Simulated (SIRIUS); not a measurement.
Crystal: LaS.

```
La S
1.0
     4.13940    0.00000    0.00000
     2.06970    3.58483    0.00000
     2.06970    1.19494    3.37981
La S
1 1
Direct
  0.99750 0.00847 0.99525
  0.49866 0.49551 0.50440
```

The cell isn't the ideal one: atoms moved at random, drawn with an rms of 0.02 Å.

- Program: SIRIUS 7.10.0
- Task: relaxation of the atoms
- Functional: LDA-PZ
- Potentials or basis: JTH 2.0 LDA (PAW)
- Cutoff: 686 eV
- Density cutoff: 5497 eV
- k mesh: 4 × 4 × 4
- Occupations: fermi-dirac, width 0.025 eV
- Spin: no spin polarisation
- Hubbard terms: La f U = 7 eV

At the start: pressure 0.4 GPa; volume 25.08 Å³/atom.

Problem. Where does the relaxation end?

Solution. Over 5 steps the energy falls by 3.5 meV/atom; space group Fm-3m (No. 225, to 0.05 Å).

Step by step:
| step | energy change (eV) | largest force (eV/Å) | pressure (GPa) |
| --- | --- | --- | --- |
| 1 | 0.0000 | 0.2999 | 0.37 |
| 2 | -0.0017 | 0.2618 | 0.36 |
| 3 | -0.0042 | 0.1905 | 0.33 |
| 4 | -0.0064 | 0.0949 | 0.31 |
| 5 | -0.0071 | 0.0128 | 0.30 |

Final structure:
```
La S
1.0
     4.13940    0.00000    0.00000
     2.06970    3.58483    0.00000
     2.06970    1.19494    3.37981
La S
1 1
Direct
  0.99810 0.00172 0.00002
  0.49806 0.50226 0.49962
```

Caveat: the k mesh is coarse (spacing up to 0.46 Å⁻¹), so the values aren't converged; U without spin polarisation on a metal has little footing.

Timing: the LDA-PZ+U relaxation behind this (2 atoms in its input) took 11 min of wall time on one thread of Arm Neoverse V1. The host was shared with other jobs.
